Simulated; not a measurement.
# IrO2 under strain: Electric field gradients

The cell is an entry of the Crystallography Open Database (COD), relaxed with PBE at fixed cell and then changed (z compressed by 3 %, ions relaxed).

```
Ir O
1.0
     4.49900    0.00000    0.00000
     0.00000    4.49900    0.00000
     0.00000    0.00000    3.05162
Ir O
2 4
Direct
  0.00000 0.00000 0.00000
  0.50000 0.50000 0.50000
  0.30506 0.30506 0.00000
  0.19494 0.80506 0.50000
  0.69494 0.69494 0.00000
  0.80506 0.19494 0.50000
```

Atoms are numbered from 1 in the order listed; like atoms form one site, named after its first atom.

Computed with an electronic-structure code: DFT, PBE, plane waves and PAW, scalar-relativistic, collinear spin, 420 eV cutoff, Γ-centred 10×10×15 k-points, Fermi–Dirac smearing 0.05 eV. Start moments as typed (μB): 1 on each Ir, none on the rest.

V_zz is the principal component of the electric field gradient with the largest magnitude, η = (V_xx − V_yy)/V_zz and C_Q = eQV_zz/h.

¹⁹³Ir: I = 3/2, Q = 751.0 mb; 17O: I = 5/2, Q = -25.58 mb. Q values from Pyykkö, Mol. Phys. 116, 1328 (2018).

```csv
site,atoms (order as listed),first shell,"V_xx, V_yy, V_zz (10²¹ V/m²)",η,C_Q (MHz)
Ir,"1, 2",6 O at 1.94–1.97 Å,"5.91, 10.02, -15.93",0.26,-289
O,"3, 4, 5, 6",3 Ir at 1.94–1.97 Å,"3.21, 6.14, -9.35",0.31,5.78
```

At O V_zz stands upright on the plane through its three neighbours (within 1°).

With no gap above 0.1 eV, as in a metal, the gradients can converge slowly in k. Spin–orbit coupling is left out, which by the program's warning shifts gradients at and beside heavy atoms such as Ir by some per cent, and by up to a factor of two. Semilocal functionals can leave a metal where correlation in the d or f shell opens a gap in the real compound, and that would change the values at and beside Ir. At this changed cell the PBE pressure is 19 GPa. The start moments die out, and the run ends without spin.

The relaxation (4 steps) took 56 s of wall time (56 s of CPU time) and 0.95 GiB at its peak, on 1 thread of Intel Xeon 6975P-C (Granite Rapids) (x86_64; 16 cores open to the job, memory cap 3.0 GiB, no GPU), a shared host with a load of 0.1 a core.
